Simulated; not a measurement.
# Calculated with an electronic-structure code: CoSbS, relaxation

The command:

```bash
dft run input.yaml --threads 1 --pin off --max-ram 2560MiB --backend cpu --events-out ev --progress --plain --runs-dir out
```

input.yaml:

```yaml
crystal:
  lattice:
    - [4.844482, 0.0, 0.0]
    - [0.0, 5.817753, 0.0]
    - [0.0, 0.0, 3.586885]
  atoms:
    - { symbol: Co, position: [0.2806, 0.0, 0.0] }
    - { symbol: Co, position: [0.7194, 0.5, 0.5] }
    - { symbol: Sb, position: [0.0412, 0.374, 0.0] }
    - { symbol: Sb, position: [0.9588, 0.874, 0.5] }
    - { symbol: S, position: [0.454, 0.6337, 0.0] }
    - { symbol: S, position: [0.546, 0.1337, 0.5] }
  symmetry: { tolerance: 0.0003 }
kpoints:
  mp_grid: { grid: [4, 3, 5], shift: [0, 0, 0] }
magnetization:
  spin_polarized: false
scf:
  occupations: { method: fermi_dirac }
  max_iter: 50
hamiltonian:
  pseudopotentials: { kind: paw }
  xc: r2scan
basis:
  ecutwfc: 500
output:
  forces: true
  stress: true
  eigenvalues: true
relax:
  max_steps: 40
  cell: {}
total_charge: -4
```

Origin of the cell: a database entry, scaled a little.

The smearing width isn't typed, so it takes its default of 0.1 eV.

Output (shortened):

```
The last accepted step is kept in <dir> (removed where the run ends without a failure and the disk answers)
Pseudopotentials: kind: paw
Pseudopotential: Co, paw, valence charge 17, recommended cutoff 500 eV (meta_gga), Co.paw
Pseudopotential: Sb, paw, valence charge 15, recommended cutoff 500 eV (meta_gga), Sb.paw
Pseudopotential: S, paw, valence charge 6, recommended cutoff 500 eV (meta_gga), S.paw
Functional definition: r2SCAN
  exchange = r2scan_x(k0 = k0, k1 = k1, a1 = a1)
  correlation = r2scan_c
Crystal: 6 atoms, lattice volume = 101.093 Å³
Basis set: ecut = 500 eV, 2589 PW (Γ), exchange–correlation on 144×180×108 points (64 copies of the dense FFT grid, shifted against one another)
Bands: 48, of which v1, the nominal top of the filled ones, is band 40 counted from 1 (39 counted from 0)
[… 12 lines left out …]
Initial density: superposition of atomic densities (neutral atoms scaled as one to the charged cell's electrons: chi_scale 0, normalization atom), corrected by the library's trained network
Functional: x = r2scan, c = r2scan; τ floored in thin density (d = 2e-4 eV/Å³)
SCF iter   1: F=—  HF=-25093.220062 eV  Δρ=9.36e-1  dr2=7.54e2  dr2_τ=8.10e0
SCF iter   2: F=—  HF=-25107.662404 eV  Δρ=8.48e-1  dr2=4.00e2  dr2_τ=2.75e0
SCF iter   3: F=—  HF=-25016.400549 eV  Δρ=2.45e-1  dr2=4.15e1  dr2_τ=1.03e0  defer=18
SCF iter   4: F=—  HF=-25016.151683 eV  Δρ=4.42e-2  dr2=1.81e0  dr2_τ=2.02e-2  defer=3
[… 5 lines left out …]
SCF iter  10: F=—  HF=-25017.172426 eV  Δρ=9.10e-5  dr2=1.10e-5  dr2_τ=6.24e-7  defer=1
SCF iter  11: F=—  HF=-25017.172407 eV  Δρ=3.83e-5  dr2=1.32e-6  dr2_τ=1.68e-8  defer=1
SCF iter  12: F=—  HF=-25017.172407 eV  Δρ=1.38e-5  dr2=1.71e-7  dr2_τ=2.32e-9  defer=1
SCF iter  13: F=-25017.172407 eV  HF=-25017.172407 eV  Δρ=2.54e-6  dr2=9.01e-9  dr2_τ=2.11e-10
relax step   1: F+E_penalty+E_count = -25017.172407 eV  Δ(F+E_penalty+E_count) = +0.000e0 eV  max|allowed force component| = 1.097e0 eV/Å  Δτ_max = 0.0000 Å  P = +3.667 GPa  Ω = 101.093 Å³  ( […]
relax step   2: F+E_penalty+E_count = -25020.107909 eV  Δ(F+E_penalty+E_count) = -2.936e0 eV  max|allowed force component| = 9.805e-1 eV/Å  Δτ_max = 0.0982 Å  P = +0.792 GPa  Ω = 104.374 Å³ […]
relax step   3: F+E_penalty+E_count = -25022.687480 eV  Δ(F+E_penalty+E_count) = -2.580e0 eV  max|allowed force component| = 4.954e-1 eV/Å  Δτ_max = 0.1948 Å  P = -0.597 GPa  Ω = 107.355 Å³ […]
[… 4 lines left out …]
relax step   8: F+E_penalty+E_count = -25023.074579 eV  Δ(F+E_penalty+E_count) = -3.451e-2 eV  max|allowed force component| = 2.054e-2 eV/Å  Δτ_max = 0.0062 Å  P = -0.022 GPa  Ω = 107.690 Å³ […]
relax step   9: F+E_penalty+E_count = -25023.053456 eV  Δ(F+E_penalty+E_count) = +2.112e-2 eV  max|allowed force component| = 4.162e-3 eV/Å  Δτ_max = 0.0038 Å  P = +0.005 GPa  Ω = 107.658 Å³ […]
relax step  10: F+E_penalty+E_count = -25023.058455 eV  Δ(F+E_penalty+E_count) = -4.998e-3 eV  max|allowed force component| = 4.152e-3 eV/Å  Δτ_max = 0.0000 Å  P = +0.000 GPa  Ω = 107.658 Å³  stress off target by 1.14e-2 GPa […]
SCF 10 converged in 9 iterations: F = -25023.058455 eV  dr2 = 1.23e-11
basis re-selected at this cell: Δ(F+E_penalty+E_count) = -4.998e-3 eV, ΔP = -0.004 GPa vs the last step (what re-selecting the basis moved, of the pressure what is left beyond the Pulay corre […]
SCF converged after 9 iterations
Free energy (F): -25023.058455 eV
Harris-Foulkes:  -25023.058455 eV  (|F-HF|=7.28e-12)
Internal energy: -25022.946065 eV  (E = F + TS)
E sigma→0 (E₀):  -25023.002260 eV
Entropy (-TS):   -0.112390 eV (-18.732 meV/atom)
[… 23 lines left out …]
  atom   4  Sb     0.001567    -0.000248     0.000000
  atom   5  S     -0.004152    -0.001613     0.000000
  atom   6  S      0.004152    -0.001613    -0.000000
  max |Σ_I F_I| component: 7.11e-6 eV/Å
--- Stress (GPa, compression-positive) ---
        0.004433      -0.000000      -0.000000
       -0.000000       0.008209      -0.000000
       -0.000000      -0.000000      -0.011398
  P = ⅓ Tr σ = 0.0004 GPa (0.004 kbar)
--- Relaxed structure (9 steps of the walk, 9 accepted, 1 SCFs on fresh bases) ---
  F+E_penalty+E_count = -25023.058455 eV   max|allowed force component| = 4.152e-3 eV/Å   (the final SCF, on the basis selected at the relaxed cell)
```

Problem. What is wrong with this input?

Solution. It holds a charge that the system can't hold: `total_charge` typed as -4. The calculation finished and met its thresholds. Its numbers aren't properties of the system.

The run took 5.6 min on 1 thread of Arm Neoverse V1, on a shared host, peak memory 0.58 GiB, from the program's own first density.
